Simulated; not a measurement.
Structure: AgRhO2 (R-3m) from a database structure, at its r2SCAN minimum. Space group R-3m (No. 166), trigonal; conventional cell a = 3.074 Å, c = 18.686 Å, 12.75 Å³ an atom. Around Ag lie 2 O at 2.10 Å; around Rh lie 6 O at 2.04 Å; around O lie 3 Rh at 2.04 Å and 1 Ag at 2.10 Å.

The questions ask for values computed with an electronic-structure code on this geometry. The values are computed, spin-unpolarised, and not measurements.

Given (10×10×10 mesh): The PBE gap is indirect, 0.49 eV (S₂–F (0.10 of the way from S₂) to k = (0.100, 0.400, 0.400)), below the direct gap of 0.71 eV at k = (0.100, 0.400, 0.400).

**Question.** Estimate the gap with HSE06 on 6×6×6.

**Answer.** HSE06 gives an indirect gap of 2.11 eV, from k = (-0.010, 0.354, -0.370) to k = (0.096, 0.414, 0.414); the least direct gap is 2.46 eV at k = (0.100, 0.400, 0.400). The gap differs by +1.62 eV from PBE's.

**Question.** Estimate the gap with DDH-PBE0 on 6×6×6.

**Answer.** DDH-PBE0 gives an indirect gap of 1.13 eV, from k = (-0.010, 0.354, -0.370) to k = (0.096, 0.414, 0.414); the least direct gap is 1.39 eV at k = (0.100, 0.400, 0.400). The share of exact exchange is 0.074. The gap differs by +0.64 eV from PBE's.

**Question.** How does the gap change from PBE to PBE0 (6×6×6)?

**Answer.** With PBE0 the valence top lies at k = (-0.010, 0.354, -0.370) and the conduction bottom at k = (0.096, 0.414, 0.414), 2.85 eV higher; the smallest vertical gap, at k = (0.100, 0.400, 0.400), is 3.20 eV. The gap differs by +2.36 eV from PBE's.

The runs are scalar-relativistic, without spin-orbit coupling.

Where an edge lies off the special points, it is a point of the mesh or the k point where a search put PBE's edge or least direct gap, reused for the other functionals, whose own edges may lie a little apart; PBE's own value is read along its path and can be a few hundredths of an eV high.

Coordinates of k points refer to the reciprocal vectors of the primitive cell of the runs.

Set aside, since their points miss a band edge that the other levels read or their mesh is too coarse: LC-ωPBE.

Run times: 7 timed runs behind this (inputs of 4 atoms) took 6.6 s to 4.8 min of wall time each (median 2.6 min), on 2 threads of Arm Neoverse V1. For example: PBE band structure, 6.6 s; PBE relaxation, 23 s; r2SCAN relaxation, 38 s; PBE0 single point, 3.2 min; HSE06 single point, 3.6 min. Launch command: `dft run input.yaml --threads 2 --pin off --max-ram 2211MiB --backend cpu --events-out ev --progress --plain --runs-dir out`. Each time covers all that its run computed. The hosts were shared, so the times are rough. The program was a development build.
